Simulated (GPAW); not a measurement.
# PbI2 (P-3m1) in GPAW: single point with LDA

Aim: the single point of PbI2 with LDA.

Everything below comes from runs of GPAW 26.7.0. Logs are shortened: lines on timing, memory, paths and dates and some standing lists are left out, and cuts for length are marked. The log counts tension as positive stress, the text compression.

## Step 1: The crystal as given

Symmetry: P-3m1, No. 164, trigonal system. Conventional cell: a = 4.555 Å, b = 4.555 Å, c = 6.977 Å, α = 90.00°, β = 90.00°, γ = 120.00°. Pb (site symmetry -3m) is surrounded by 6 I at 3.21 Å. Around I (site symmetry 3m) lie 3 Pb at 3.21 Å.

## Step 2: Single point, LDA

File run.py:

```python
from ase import Atoms
from ase.dft.bandgap import bandgap
from ase.io import write
from ase.units import GPa
from gpaw import GPAW, PW

atoms = Atoms(['Pb', 'I', 'I'],
              cell=[[4.555, 0.0, 0.0],
                    [-2.2775, 3.9447457142, 0.0],
                    [0.0, 0.0, 6.977]],
              scaled_positions=[[0.0, 0.0, 0.0],
                                [0.6666666667, 0.3333333333, 0.735],
                                [0.3333333333, 0.6666666667, 0.265]],
              pbc=True)

calc = GPAW(mode=PW(450),
            xc='LDA',
            kpts={'size': (6, 6, 3), 'gamma': True},
            occupations={'name': 'fermi-dirac', 'width': 0.05},
            nbands=25,
            maxiter=120,
            txt='gpaw.txt')
atoms.calc = calc
energy = atoms.get_potential_energy()
forces = atoms.get_forces()
stress = atoms.get_stress()
calc.write('gs.gpw')
write('result.traj', atoms)
print(f'Energy: {energy:.6f} eV')
print('Forces (eV/A):')
print(forces.round(4))
print('Stress (GPa):', (stress / GPa).round(3))
print('Fermi level:', round(calc.get_fermi_level(), 4), 'eV')
print(f'Gap: {bandgap(calc)[0]:.4f} eV, direct: {bandgap(calc, direct=True)[0]:.4f} eV')
```

Potentials or basis: the program's PAW data sets (release 1.2.1) made for this functional, pw.

Started as:

```
$ OMP_NUM_THREADS=1 python run.py
```

gpaw.txt:

```text
__  _  _
 | _ |_)|_||  |
 |__||  | ||/\| - 26.7.0

Input parameters:
  mode=PW(ecut=450.00000000000006),
  kpts=MonkhorstPack(size=(6, 6, 3), gamma=True),
  maxiter=120,
  nbands=25,
  occupations=Occupations(name='fermi-dirac', width=0.05),
  xc=XC(name='LDA')

Diagonalizing LCAO Hamiltonian
Converting LCAO to pw mode

             I

         I

       Pb

Atoms  # Å, Bohr magnetons
|   | symbol |         x |        y |        z |    initial magnetic moments |
|---|--------|-----------|----------|----------|-----------------------------|
| 0 |     Pb |  0.000000 | 0.000000 | 0.000000 | ( 0.0000,  0.0000,  0.0000) |
| 1 |      I |  2.277500 | 1.314915 | 5.128095 | ( 0.0000,  0.0000,  0.0000) |
| 2 |      I | -0.000000 | 2.629830 | 1.848905 | ( 0.0000,  0.0000,  0.0000) |

Unit cell  # Å
| periodic |         x |        y |        z |  lengths |     angles |
|----------|-----------|----------|----------|----------|------------|
|      yes |  4.555000 | 0.000000 | 0.000000 | 4.555000 |  90.000000 |
|      yes | -2.277500 | 3.944746 | 0.000000 | 4.555000 |  90.000000 |
|      yes |  0.000000 | 0.000000 | 6.977000 | 6.977000 | 120.000000 |

Number of symmetries: 12
Symmetry operations  # r_c * U_cc + t_c -> r_c
|    | kind |            matrix            |
|----|------|------------------------------|
|  0 |  σ   |  1, 1, 0,  0,-1, 0,  0, 0, 1 |
|  1 |  S6  |  1, 1, 0, -1, 0, 0,  0, 0,-1 |
|  2 |  E   |  1, 0, 0,  0, 1, 0,  0, 0, 1 |
|  3 |  C2  |  1, 0, 0, -1,-1, 0,  0, 0,-1 |
|  4 |  C2  |  0, 1, 0,  1, 0, 0,  0, 0,-1 |
|  5 |  C3  |  0, 1, 0, -1,-1, 0,  0, 0, 1 |
|  6 |  S6  |  0,-1, 0,  1, 1, 0,  0, 0,-1 |
|  7 |  σ   |  0,-1, 0, -1, 0, 0,  0, 0, 1 |
|  8 |  σ   | -1, 0, 0,  1, 1, 0,  0, 0, 1 |
|  9 |  i   | -1, 0, 0,  0,-1, 0,  0, 0,-1 |
| 10 |  C3  | -1,-1, 0,  1, 0, 0,  0, 0, 1 |
| 11 |  C2  | -1,-1, 0,  0, 1, 0,  0, 0,-1 |

BZ-sampling:
  Number of BZ points: 108
  Number of IBZ points: 17

  Monkhorst-Pack size: [6, 6, 3]
  Monkhorst-Pack shift: [0.08333333333333333, 0.08333333333333333, 0.0]

K-points  # in reciprocal-cell coordinates
|     |                                coordinates |     weight |
|-----|--------------------------------------------|------------|
|   0 | (  0.00000000,   0.00000000,   0.00000000) | 0.00925926 |
|   1 | (  0.00000000,   0.00000000,   0.33333333) | 0.01851852 |
|   2 | (  0.16666667,   0.00000000,  -0.33333333) | 0.05555556 |
|   3 | (  0.16666667,   0.00000000,   0.00000000) | 0.05555556 |
|   4 | (  0.16666667,   0.00000000,   0.33333333) | 0.05555556 |
|   5 | (  0.33333333,  -0.16666667,   0.00000000) | 0.05555556 |
|   6 | (  0.33333333,  -0.16666667,   0.33333333) | 0.11111111 |
|   7 | (  0.33333333,   0.00000000,  -0.33333333) | 0.05555556 |
|   8 | (  0.33333333,   0.00000000,   0.00000000) | 0.05555556 |
|   9 | (  0.33333333,   0.00000000,   0.33333333) | 0.05555556 |
| ... |                                            |            |
|  16 | (  0.50000000,   0.50000000,   0.33333333) | 0.05555556 |

Plane wave coefficients: 2739
Cutoff: 450.00000000000006 eV

Spin-components: 1 (collinear spins)
Bands:           25
Projectors:      16
Spin-degeneracy: 2
Datatype:        complex128

Parallelization:
  kpt:    1
  domain: 1
  band:   1

Density:
  Valence electrons: 28.0
  Components: 1
  Grid points: [24 24 35]
  Charge: 0.0  # |e|

Potential:
  Grid points: [24 24 35]

species:
  Pb:
    name:    Lead
    Z:       82.0
    valence: 14
    core:    68
    charge:  0.0  # [|e|]
    compensation charges:
      type: gauss
      rc: 0.38  # [Å]
      lmax: 2
    cutoffs:
      filter: 2.36  # [Å]
      core: 2.43  # [Å]
    projectors
    | kind |    occ | energy [eV] | rcut [Å] |
    |------|--------|-------------|----------|
    |   6s |  2.000 |     -12.249 |    1.259 |
    |   6p |  2.000 |      -3.713 |    1.275 |
    |   5d | 10.000 |     -21.326 |    1.217 |
    |    s |        |      14.962 |    1.259 |
    |    p |        |      23.498 |    1.275 |
    |    d |        |       5.885 |    1.217 |

    Using partial waves for Pb as LCAO basis

  I:
    name:    Iodine
    Z:       53.0
    valence: 7
    core:    46
    charge:  0.0  # [|e|]
    compensation charges:
      type: gauss
      rc: 0.37  # [Å]
      lmax: 2
    cutoffs:
      filter: 2.06  # [Å]
      core: 2.90  # [Å]
    projectors
    | kind |    occ | energy [eV] | rcut [Å] |
    |------|--------|-------------|----------|
    |   5s |  2.000 |     -17.626 |    1.164 |
    |   5p |  5.000 |      -7.241 |    1.164 |
    |    s |        |       9.585 |    1.164 |
    |    p |        |      19.970 |    1.164 |
    |    d |        |       0.000 |    1.164 |

    Using partial waves for I as LCAO basis

Reference energy: -953737.904088  # eV

eigensolver:
  PPCG
  Converge bands: occupied
  niter=2

density mixing:
  MSR1-Mixer
  Pratt-step length: 0.05
  Maximum mixing coefficient: 0.75
  Old densities: 10
  SVD Regularization: 0.005
  Good broyden scale: 1.0
  Trust region scale: 1.0
  Backstep threshold: 4.0
  History deletion threshold: 6.0
  Fourier metric: weight=20.0, sigma=0.015

occupation numbers:
  Fermi-Dirac:
    width: 0.0500  # eV

poisson solver:
  ecut: 3600.0000000000005  # eV

xc functional:
  name: None

convergence criteria:
- Maximum [total energy] change in last 3 cyles: 0.0005 eV / valence electron
- Maximum integral of absolute [dens]ity change: 0.0001 electrons / valence electron
- Maximum integral of absolute [eigenst]ate change: 4e-08 eV^2 / valence electron
maximum number of iterations: 120

SCF iterations
|iter     | |      energy | eigst |  dens |
|---------|-|-------------|-------|-------|
|iter:   1| |  -10.403179 | -0.33 |       |
|iter:   2| |  -10.363950 | -2.26 | -1.41 |
|iter:   3| |  -10.240366 | -2.25 | -1.46 |
|iter:   4| |  -10.237014 | -4.01 | -1.95 |
|iter:   5| |  -10.236828c| -4.79 | -2.43 |
|iter:   6| |  -10.236803c| -5.90 | -3.14 |
|iter:   7| |  -10.236804c| -6.85 | -3.69 |
|iter:   8| |  -10.236804c| -7.75c| -4.25c|

Converged in 8 steps
Energy contributions relative to reference atoms: (reference = -953737.904088)

Energy contributions:
  Kinetic:          16.737567
  Coulomb:         -17.767427
  Zero:             -0.039747
  External:          0.000000
  Xc:               -9.167197
  Entropy:          -0.000000
  Spinorbit:         0.000000
  ----------------------------
  Free energy:     -10.236804
  Extrapolated:    -10.236804

dipole moment: (-9.675181, -16.757906, -29.639403)  # |e|*Ang

Fermi level: 3.514
Eigenvalues  # (at kpt = [0.000, 0.000, 0.000])
| band index |      eig [eV] | occ [0-2] |
|------------|---------------|-----------|
|          0 |       -13.627 |     2.000 |
|        ... |               |           |
|          6 |        -9.146 |     2.000 |
|          7 |        -4.563 |     2.000 |
|          8 |         1.186 |     2.000 |
|          9 |         1.372 |     2.000 |
|         10 |         1.372 |     2.000 |
|         11 |         1.477 |     2.000 |
[... 8 lines left out ...]
|         20 |        10.292 |     0.000 |
|         21 |        10.292 |     0.000 |
|        ... |               |           |
|         24 |        11.392 |     0.000 |

Gap: 2.184 eV
Transition (v -> c):
  (s=0, k=4, n=13, [0.17, 0.00, 0.33]) -> (s=0, k=1, n=14, [0.00, 0.00, 0.33])
Direct/indirect transitions are different
Direct gap: 2.219 eV
Transition at: (s=0, k=1, n=13, [0.00, 0.00, 0.33])

Forces  # eV/Ang
|        x |        y |        z |
|----------|----------|----------|
| -0.00000 |  0.00000 |  0.00000 |  # Pb   0
|  0.00000 | -0.00000 |  0.07329 |  # I    1
| -0.00000 | -0.00000 | -0.07329 |  # I    2

Stress tensor  # eV/Ang^3
|        x |        y |        z |
|----------|----------|----------|
| 0.008514 | 0.000000 | 0.000000 |
| 0.000000 | 0.008514 | 0.000000 |
| 0.000000 | 0.000000 | 0.008013 |

# Writing to gs.gpw (mode='')
```

Run time: 17 s. Hardware: 1 thread of Arm Neoverse V2, shared host; peak memory 0.17 GiB.

Results:

```yaml
Free_energy: -10.2368 eV
Pressure: -1.3 GPa
Largest_force: 0.073 eV/Å
Band_gap_on_the_k_mesh: 2.18 eV, indirect (least direct gap 2.22 eV)
```

Forces on the atoms (eV/Å):
```
Pb   0.000  0.000  0.000
I    0.000  0.000  0.073
I    0.000  0.000 -0.073
```

Stress tensor (GPa, compression positive):
```
-1.36  0.00  0.00
 0.00 -1.36  0.00
 0.00  0.00 -1.28
```

Caveat: the cutoff is short for stress and forces, so pressures can be off by a GPa or more; spin-orbit coupling is left out, which as a rule narrows the gap of such compounds by several tenths of an eV; an odd mesh through Γ misses points on the zone boundary, where band edges often lie. LDA gaps usually lie below the measured ones, often by a third to a half.
